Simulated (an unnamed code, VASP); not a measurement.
Sb: VASP beside the unnamed code

INCAR

```
ALGO     = Normal         # electronic algorithm
EDIFF    = 1E-7           # SCF threshold, eV
EDIFFG   = -0.002         # ionic threshold
ENCUT    = 600            # plane-wave cutoff, eV
GGA      = PE             # functional
IBRION   = 2              # ionic algorithm
ISIF     = 3              # what is computed and relaxed
ISMEAR   = 0              # smearing method
IVDW     = 12             # dispersion correction
LASPH    = T              # aspherical terms in the spheres
LCHARG   = F              # write CHGCAR
LREAL    = F              # projectors in reciprocal space
LWAVE    = F              # write WAVECAR
NELM     = 100            # most SCF steps
NSW      = 100            # ionic steps
PREC     = Accurate       # precision mode
SIGMA    = 0.1            # smearing width, eV
```

The input KPOINTS:

```
k-points
0
Gamma
  14 10 10
```

The input POSCAR:

```
Sb
1.0
    3.1224020000      0.0000000000      0.0000000000
    0.0000000000      4.3475180000      0.0000000000
   -0.0389150000      0.0000000000      4.4058520000
Sb
2
Direct
    0.9886110000      0.7500000000      0.7588340000
    0.0113890000      0.2500000000      0.2411660000
```

Input for the unnamed code:

```yaml
crystal:
  lattice:
    - [3.122402, 0.0, 0.0]
    - [0.0, 4.347518, 0.0]
    - [-0.038915, 0.0, 4.405852]
  atoms:
    - { symbol: Sb, position: [0.988611, 0.75, 0.758834] }
    - { symbol: Sb, position: [0.011389, 0.25, 0.241166] }
basis:
  ecutwfc: 420
kpoints:
  mp_grid: { grid: [14, 10, 10] }
hamiltonian:
  xc: pbe
  dispersion: d3bj
scf:
  occupations: { method: gaussian, width: 0.1 }
output:
  forces: true
  stress: true
  eigenvalues: true
  write_density: true
  write_potential: true
  elf: true
  volumetric_format: npy
relax:
  adjacent_minimum: "off"
  f_tol: 0.002
  max_steps: 80
  cell: { stress_tol: 0.02 }
```

This isn't the form of Sb at room conditions, which is rhombohedral.

Alike in both runs: task relaxation of cell and atoms; functional PBE; dispersion D3(BJ); k mesh 14 × 10 × 10; occupations gaussian, width 0.1 eV; no spin polarisation.

|  | VASP | unnamed code |
| --- | --- | --- |
| version | VASP 6.6.1 | unnamed code |
| potentials or method | VASP PAW PBE potentials, release 64 (Sb) | scalar-relativistic, plane waves, PAW |
| plane-wave cutoff (eV) | 600 | 420 |
| valence electrons in the cell | 10 | 30 |

```csv
,VASP,unnamed code,unnamed code less VASP
"gap on the k mesh at the Fermi level, each at its own relaxed structure (eV)",none,none,-
relaxed volume (Å³/atom),28.66,28.66,-0.002
relaxed cell length with the largest relative difference (Å),4.326,4.325,-0.0006
energy change over the relaxation (meV/atom),-13,-13,+0.3
```

A gap of «none» marks a metal or a gap that the smearing closes. The two sets of potentials don't hold the same shells in valence.

Caveats: pairwise dispersion overbinds metals, which lowers pressure and volume. The runs have no spin-orbit coupling, so splittings on Sb are missing.

How long it took:

- unnamed code: 93 s of wall time on 2 threads of an Intel Xeon Platinum 8488C (Sapphire Rapids), started by `dft run input.yaml --threads 2 --pin off --max-ram 5120MiB --backend cpu --events-out ev --progress --plain --runs-dir out`.

Each run was timed once on a host shared with other jobs, which can slow it. The unnamed code's time covers its whole relaxation, of 10 steps. The unnamed code was a development build.
